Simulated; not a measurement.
## A run on CaSn that went wrong

The input below was meant for crystalline CaSn, with PBE, plane waves and PAW.

```yaml
crystal:
  lattice:
    - [2.4137587036, -5.7536516561, 0.0]
    - [2.4137587036, 5.7536516561, 0.0]
    - [0.0, 0.0, 4.38320957]
  atoms:
    - { symbol: Ca, position: [0.1333139, 0.8666861, 0.25] }
    - { symbol: Ca, position: [0.8666861, 0.1333139, 0.75] }
    - { symbol: Sn, position: [0.4156536, 0.5843464, 0.25] }
    - { symbol: Sn, position: [0.5843464, 0.4156536, 0.75] }
basis:
  ecutwfc: 420
kpoints:
  mp_grid: { grid: [10, 10, 10] }
hamiltonian:
  xc: optb88
scf:
  occupations: { method: gaussian, width: 0.1 }
output:
  forces: true
  stress: true
  eigenvalues: true
```

From the log:

```text
Error: YAML parse error: error: line 16 column 7: hamiltonian.xc: unknown variant `optb88`, expected one of `lda`, `lda-pw`, `pw92`, `pbe`, `pbesol`, `rpbe`, `revpbe`, `blyp`, `pbe0`, `revpbe0`, `b3lyp`, `b3lyp5`, `hse06`, `wpbeh`, `hiss`, `lc_wpbe`, `cam_b3lyp`, `hf`, `r2scan`, `r2scanh`, `r2scan0`, `r2scan50`
  --> <input>:16:7
   |
14 |   mp_grid: { grid: [10, 10, 10] }
15 | hamiltonian:
16 |   xc: optb88
   |       ^ hamiltonian.xc: unknown variant `optb88`, expected one of `lda`, `lda-pw`, `pw92`, `pbe`, `pbesol`, `rpbe`, `revpbe`, `blyp`, `pbe0`, `revpbe0`, `b3lyp`, `b3lyp5`, `hse06`, `wpbeh`, `hiss`, `lc_wpbe`, `cam_b3lyp`, `hf`, `r2scan`, `r2scanh`, `r2scan0`, `r2scan50`
17 | scf:
18 |   occupations: { method: gaussian, width: 0.1 }
   |
```

**Question.** Why did this happen?

**Answer.** The fault is a functional's name that the program doesn't know. The name isn't in the program's list. The cure is a listed name.

The change to the input:

```diff
 hamiltonian:
-  xc: optb88
+  xc: pbe
```

With the mended input the run converges and gives a pressure of 0.47 GPa, a largest force of 0.172 eV/Å, no gap.